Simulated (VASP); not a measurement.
# VASP 6.6.1 run: CsI

INCAR

```
NSW = 0
LCHARG = .FALSE.
ENCUT = 520
PREC = Accurate
IBRION = -1
NELM = 120
ISIF = 2
ISMEAR = -1
LASPH = .TRUE.
LWAVE = .FALSE.
LREAL = .FALSE.
METAGGA = MBJ
EDIFF = 1E-7
NBANDS = 48
SIGMA = 0.02
```

KPOINTS

```
KPOINTS created by Atomic Simulation Environment
0
Gamma
6 6 6
0 0 0
```

POSCAR

```
Cs I
 1.0000000000000000
     4.3481872847999998    0.0000000000000000    0.0000000000000000
     0.0000000000000000    4.3481872847999998    0.0000000000000000
     0.0000000000000000    0.0000000000000000    4.3481872847999998
 Cs  I
   1   1
Cartesian
  0.0000000000000000  0.0000000000000000  0.0000000000000000
  2.1740936423999995  2.1740936423999995  2.1740936423999995
```

The recommended PBE PAW datasets give the neutral cell 16 valence electrons.

Command

```
mpirun -np 1 vasp_std
```

Task: Predict the outcome of this run.

Result: It converged. Results: gap between bands v and c on the k mesh 4.86 eV; least direct gap on the k mesh 4.90 eV. Band v is the last that the valence electrons fill when counted band by band, and c is the next.

OSZICAR

```
N       E                     dE             d eps       ncg     rms          rms(c)
DAV:   1     0.793862241966E+03    0.79386E+03   -0.52954E+03  1920   0.282E+02
DAV:   2     0.718103066695E+03   -0.75759E+02   -0.68664E+02  2360   0.708E+01
DAV:   3     0.714254626216E+03   -0.38484E+01   -0.37986E+01  2376   0.154E+01
DAV:   4     0.714234576597E+03   -0.20050E-01   -0.20046E-01  2288   0.112E+00
DAV:   5     0.714234449725E+03   -0.12687E-03   -0.12687E-03  2312   0.951E-02    0.458E+00
DAV:   6     0.713880074177E+03   -0.35438E+00   -0.12260E+00  2136   0.369E+00    0.412E+00
DAV:   7     0.714273346947E+03    0.39327E+00   -0.10171E-01  2136   0.827E-01    0.313E+00
DAV:   8     0.714808011692E+03    0.53466E+00   -0.68861E-02  2192   0.650E-01    0.302E+00
DAV:   9     0.714931868990E+03    0.12386E+00   -0.50280E-02  2256   0.471E-01    0.397E+00
DAV:  10     0.715075017611E+03    0.14315E+00   -0.49396E-03  2232   0.187E-01    0.481E+00
...
DAV:  41     0.715838128919E+03   -0.33979E-04   -0.43024E-10  1080   0.563E-05    0.212E-04
DAV:  42     0.715838103573E+03   -0.25346E-04   -0.17741E-10  1080   0.351E-05    0.526E-05
DAV:  43     0.715838093861E+03   -0.97118E-05   -0.24700E-11  1080   0.130E-05    0.359E-05
DAV:  44     0.715838091643E+03   -0.22175E-05   -0.26876E-11  1072   0.114E-05    0.124E-05
DAV:  45     0.715838087231E+03   -0.44119E-05   -0.54211E-12  1080   0.542E-06    0.104E-05
DAV:  46     0.715838090551E+03    0.33195E-05   -0.92998E-12  1064   0.663E-06    0.384E-05
DAV:  47     0.715838087262E+03   -0.32891E-05    0.41390E-13  1024   0.368E-06    0.371E-06
DAV:  48     0.715838086971E+03   -0.29097E-06   -0.76589E-12  1032   0.284E-06    0.681E-06
DAV:  49     0.715838087024E+03    0.52912E-07    0.16802E-12  1032   0.146E-06
   1 F= 0.71583809E+03 E0= 0.71583809E+03  d E =-.164565E-10
```

The MBJ potential has no energy functional, so only its levels carry meaning.

On sound settings PBE gives a gap of 3.90 eV on its mesh and a pressure of 3.7 GPa for the intended cell.

Timing: the VASP run behind this (2 atoms in its input) took 3.4 min of wall time on one MPI rank of Intel Xeon Platinum 8488C. The host was shared, so the time is rough.
